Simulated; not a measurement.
## BaHI, a database entry at a rescaled volume

```xyz
6
Lattice="4.8386 0.0000 0.0000 0.0000 4.8386 0.0000 0.0000 0.0000 7.8843" Properties=species:S:1:pos:R:3 pbc="T T T"
Ba    0.0000    2.4193    1.4980
Ba    2.4193    0.0000    6.3863
H     0.0000    0.0000    0.0000
H     2.4193    2.4193    0.0000
I     0.0000    2.4193    5.3613
I     2.4193    0.0000    2.5230
```

Level: PBE, no spin polarisation; 420 eV; 5×5×4 Γ-centred mesh; fermi-dirac occupations (width 0.1 eV); the program, fixed geometry.

Which element gives electrons and which takes them?

Bader charges in e: Ba +1.44, H -0.69, I -0.76. In the mean Ba gives up most and I takes most.

Where is the largest force?

The largest is on Ba2 (and as large on other atoms): 0.62 eV/Å, components (0.00, 0.00, 0.62). It makes 58° with the line to a nearest neighbour, H3 at 2.85 Å.

Is the cell too large or too small?

The pressure is -0.9 GPa (compression positive), so with the atoms held at these fractions the cell would first shrink.

Is there a gap, and of what kind?

The gap is 2.39 eV, direct at the points sampled.

What is the formation energy?

-1.21 eV an atom against the elements' usual phases (free molecules for gases, crystals otherwise, with no correction for O₂ or N₂), so it is bound against them; other compounds may still compete. Relaxing would lower it.

What do density and ELF say about some of the short contacts?

Ba–H at 2.85 Å: least valence density 0.11 e/Å³ and ELF 0.16 there, a closed-shell (ionic or weak) contact. I–H at 3.50 Å: least valence density 0.06 e/Å³ and ELF 0.10 there, a closed-shell (ionic or weak) contact. I–Ba at 3.57 Å: least valence density 0.10 e/Å³ and ELF 0.10 there, a closed-shell (ionic or weak) contact. Both are smooth PAW fields, read partly inside the augmentation spheres.

Origin: a database entry at a rescaled volume. Caveats: no spin-orbit coupling, which can shift this gap by tenths of an eV.

The run behind this (6 atoms in its input) took 35 s of wall time on one thread (processor not recorded). The program was a development build.
